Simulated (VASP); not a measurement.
Sn2Pt under changes of volume

One of the cells (22.443 Å³/atom); the others are scaled copies at fixed shape and fractional positions:

```
CELL_PARAMETERS angstrom
0.00000 3.22893 3.22893
3.22893 0.00000 3.22893
3.22893 3.22893 0.00000
ATOMIC_POSITIONS crystal
Pt 0.00000 0.00000 0.00000
Sn 0.75000 0.75000 0.75000
Sn 0.25000 0.25000 0.25000
```

```yaml
Program: VASP 6.6.1
Functional: PBEsol
Potentials_or_basis: VASP PAW PBE potentials, release 64 (Pt, Sn_d)
Cutoff: 520 eV
k_mesh: 6 × 6 × 6
Occupations: fermi-dirac, width 0.05 eV
Spin: no spin polarisation
```

| volume (Å³/atom) | energy over the lowest point (meV/atom) | pressure (GPa) |
| --- | --- | --- |
| 21.546 | ? | ? |
| 21.994 | 3.09 | 2.0 |
| 22.443 | 0.00 | -0.1 |
| 22.892 | 2.10 | -1.9 |
| 23.341 | 9.14 | -3.6 |

**Question.** What does the run at 21.546 Å³/atom give?

**Answer.** Energy over the lowest point 11.91 meV/atom; pressure 4.3 GPa.

Worked out: A Birch-Murnaghan fit of order 2 (a polynomial in V^(-2/3)) to the other rows has its minimum at 22.48 Å³/atom with B0 = V·E''(V) = 94 GPa. It gives 12.09 meV/atom at 21.546 Å³/atom, against the run's 11.91, and -dE/dV = 4.3 GPa, against 4.3.

Energies are extrapolated to zero smearing.

Caveats: the PAW data sets were made with another functional, which shifts forces and pressure a little.

Run times: 5 timed runs behind this (PBEsol equation of state; inputs of 3 atoms) took 29 to 31 s of wall time each (median 30 s), on one MPI rank of Intel Xeon Platinum 8375C (Ice Lake). Launch command: `mpirun -np 1 vasp_std > vasp.out`. The hosts were shared, so the times are rough.
